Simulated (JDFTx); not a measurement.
GaBi:

```
Bi Ga
1.0
     0.00000    3.18266    3.18266
     3.18266    0.00000    3.18266
     3.18266    3.18266    0.00000
Bi Ga
1 1
Direct
  0.00000 0.00000 0.00000
  0.75000 0.75000 0.75000
```

The cell comes from a database or a generator and needn't be the stable form of this composition.

| Item | Value |
| --- | --- |
| Program | JDFTx 1.7.0 (patched build) |
| Task | single point |
| Functional | PBE |
| Potentials or basis | PseudoDojo-SR-PBE-0.4.1-standard (Bi) + PseudoDojo-SR-PBE-0.5-standard (Ga) with smoothed tails |
| Cutoff | 1088 eV |
| Density cutoff | 8708 eV |
| k mesh | 7 × 7 × 7 |
| Occupations | fermi-dirac, width 0.05 eV |
| Spin | no spin polarisation |

On this cell: pressure 1.7 GPa; largest force zero by symmetry; band gap on the k mesh none (metal or under the smearing width).

The same run follows on a disturbed copy (atoms moved at random, drawn with an rms of 0.05 Å):

```
Bi Ga
1.0
     0.00000    3.18266    3.18266
     3.18266    0.00000    3.18266
     3.18266    3.18266    0.00000
Bi Ga
1 1
Cartesian
  0.0252 0.0028 -0.0287
  4.7941 4.8034 4.7436
```

Q: What changes?

A: The energy (extrapolated to zero smearing) moves by +0.9 meV/atom; pressure 1.7 GPa; largest force 0.145 eV/Å; band gap on the k mesh none (metal or under the smearing width).

Forces on the atoms (eV/Å):
```
Bi  -0.028  0.142 -0.012
Ga   0.028 -0.142  0.012
```

Stress tensor (GPa, compression positive):
```
 1.74 -0.04  0.48
-0.04  1.75 -0.10
 0.48 -0.10  1.74
```

Caveats: spin-orbit coupling is left out, which moves the levels of the heavy elements.

Run times: of two timed runs behind this (PBE single point; inputs of 2 atoms), the shorter needed 4.1 min of wall time and the longer 33 min, on one thread of Arm Neoverse N1. Launch command: `jdftx -c 1 -i GaBi.in -o GaBi.out`. The hosts were shared with other jobs, which can slow a run.
